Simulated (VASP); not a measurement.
## HfTe2: single point with PBE

HfTe2:

```
Hf Te
1.0
     3.99240    0.00000    0.00000
    -1.99620    3.45752    0.00000
     0.00000    0.00000    7.03236
Hf Te
1 2
Cartesian
  0.0000 0.0000 0.0000
  1.9962 1.1525 5.2933
  0.0000 2.3050 1.7391
```

The cell is a database's computed one.

```
Program                : VASP 6.6.1
Task                   : single point
Functional             : PBE
Potentials or basis    : VASP PAW PBE potentials, release 64 (Hf_sv_GW, Te_GW)
Cutoff                 : 550 eV
k mesh                 : 8 × 8 × 4
Occupations            : gaussian, width 0.02 eV
Spin                   : no spin polarisation
Further INCAR settings : ALGO = Fast; EDIFF = 1.00e-06; NBANDS = 19
```

```
Pressure               : 0.5 GPa
Largest force          : 0.211 eV/Å
Band gap on the k mesh : none (metal or under the smearing width)
```

Forces on the atoms (eV/Å):
```
Hf   0.000  0.000  0.000
Te   0.000  0.000 -0.211
Te   0.000  0.000  0.211
```

Stress tensor (GPa, compression positive):
```
0.09 0.00 0.00
0.00 0.09 0.00
0.00 0.00 1.34
```

Levels at points of the mesh, in eV from the Fermi level:
| k point | band 10 | band 11 | band 12 | band 13 | band 14 | band 15 |
| --- | --- | --- | --- | --- | --- | --- |
| (0.00, 0.00, 0.00) | -0.27 | 0.26 | 0.26 | 0.81 | 0.83 | 0.83 |
| (0.50, 0.00, 0.00) | -2.37 | -2.26 | -1.32 | 0.07 | 2.28 | 2.29 |
| (0.00, 0.00, 0.50) | -2.21 | 0.13 | 0.13 | 0.82 | 0.82 | 1.29 |
| (0.50, 0.00, 0.50) | -2.38 | -1.39 | -1.10 | -0.12 | 2.28 | 2.30 |

Wall time 71 s on 1 thread of Intel(R) Xeon(R) Platinum 8488C (Sapphire Rapids), with other jobs on the host, peak memory 0.28 GiB.

Caveat: this functional lacks dispersion, which binds the layers, so the pressure and a relaxed spacing across them are unreliable. Spin-orbit coupling is left out, which matters for the levels of Hf, Te.
